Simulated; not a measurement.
Ga3Ni2:

```
Ga Ni
1.0
     4.05000    0.00000    0.00000
    -2.02500    3.50740    0.00000
     0.00000    0.00000    4.89000
Ga Ni
3 2
Direct
  0.66667 0.33333 0.37500
  0.33333 0.66667 0.62500
  0.00000 0.00000 0.00000
  0.66667 0.33333 0.86200
  0.33333 0.66667 0.13800
```

```yaml
Program: an electronic-structure code
Task: single point
Functional: PBE
Potentials_or_basis: built-in PAW
Cutoff: "420 eV (not typed: the program's choice for these potentials)"
k_mesh: 8 × 8 × 6
Occupations: fermi-dirac, width 0.05 eV
Spin: collinear spin, ferromagnetic start
Starting_moments: "[0.0, 0.0, 0.0, 1.0, 1.0] μB"
```

On this cell: pressure 2.6 GPa; largest force 0.793 eV/Å; net moment 0.00 μB per cell; band gap on the k mesh none (metal or under the smearing width).

The same run follows on a disturbed copy (atoms moved at random, drawn with an rms of 0.05 Å):

```
CELL_PARAMETERS angstrom
4.05000 0.00000 0.00000
-2.02500 3.50740 0.00000
0.00000 0.00000 4.89000
ATOMIC_POSITIONS crystal
Ga 0.66436 0.31902 0.37789
Ga 0.32267 0.66291 0.62376
Ga 0.99737 0.00022 0.99638
Ni 0.67047 0.33026 0.85876
Ni 0.34177 0.67887 0.14672
```

Task: What changes?

Result: The energy (extrapolated to zero smearing) moves by +13.2 meV/atom; pressure 3.0 GPa; largest force 1.159 eV/Å; net moment 0.00 μB per cell; band gap on the k mesh none (metal or under the smearing width).

Forces in eV/Å, atoms in the order of the input:
```
Ga  -0.185  0.298 -1.015
Ga   0.230 -0.104  1.131
Ga   0.252  0.045  0.071
Ni  -0.244  0.123  0.445
Ni  -0.053 -0.362 -0.631
```

Stress tensor (GPa, compression positive):
```
 2.09  0.42  0.06
 0.42  2.59 -0.38
 0.06 -0.38  4.17
```

Caveats: the starting moments weren't kept.

Timing: of two timed runs behind this (PBE single point; inputs of 5 atoms), the shorter took 12 s of wall time and the longer 99 s, on 2 threads of AMD EPYC 7B13 (Zen 3). Launch command: `dft run input.yaml --threads 2 --pin off --max-ram 5120MiB --backend cpu --events-out ev --progress --plain --runs-dir out`. The hosts were shared, and the program was a development build.
